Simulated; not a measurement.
The system is CaSi2.

```xyz
3
Lattice="3.8500 0.0000 0.0000 -1.9250 3.3342 0.0000 0.0000 0.0000 5.2000" Properties=species:S:1:pos:R:3 pbc="T T T"
Ca    0.0000    0.0000    0.0000
Si    1.9250    1.1114    3.1200
Si    0.0000    2.2228    2.0800
```

Measurements of this composition are mostly on another form, of space group No. 166.

| Item | Value |
| --- | --- |
| Program | unnamed code |
| Task | relaxation of cell and atoms |
| Functional | BLYP |
| Dispersion | D4 |
| Potentials or basis | built-in PAW |
| Cutoff | 420 eV (not typed: the program's choice for these potentials) |
| k mesh | 8 × 8 × 5 |
| Occupations | fermi-dirac, width 0.05 eV |
| Spin | no spin polarisation |

At the start: volume 22.25 Å³/atom.

Task: Where does the relaxation end?

Result: It ends after 7 steps and the volume is 21.21 Å³/atom (-4.7 %); space group P-3m1 (No. 164, to 0.05 Å).

Step by step:
```tsv
step	energy change (eV)	largest force (eV/Å)	volume (Å³)
1	0.0000	0.6968	66.75
2	-0.0735	0.0505	65.74
3	-0.0855	0.0335	62.73
4	-0.0879	0.0027	63.70
5	-0.0877	0.0026	63.70
6	-0.0877	0.0010	63.64
7	-0.0877	0.0010	63.64
```

Final structure:
```yaml
crystal:
  lattice:
    - [3.87142, 0.00000, 0.00000]
    - [-1.93571, 3.35275, 0.00000]
    - [0.00000, 0.00000, 4.90302]
  atoms:
    - { symbol: Ca, position: [0.00000, 0.00000, 0.00000] }
    - { symbol: Si, position: [0.66667, 0.33333, 0.58986] }
    - { symbol: Si, position: [0.33333, 0.66667, 0.41014] }
```

Caveat: the plane-wave basis is chosen anew once the cell has moved, so the energies of steps on either side of that aren't comparable; pairwise dispersion overbinds metals, which lowers pressure and volume; the PAW data sets come from PBE, with cores solved anew for the run's functional, which leaves a small shift of forces and pressure.

The BLYP+D4 cell relaxation behind this (3 atoms in its input) needed 15 s (wall time) on 2 threads of Arm Neoverse N1, with a peak memory of 0.41 GiB. The command was `dft run input.yaml --threads 2 --pin off --max-ram 5632MiB --backend cpu --events-out ev --progress --plain --runs-dir out`. The host was shared, and the program was a development build.
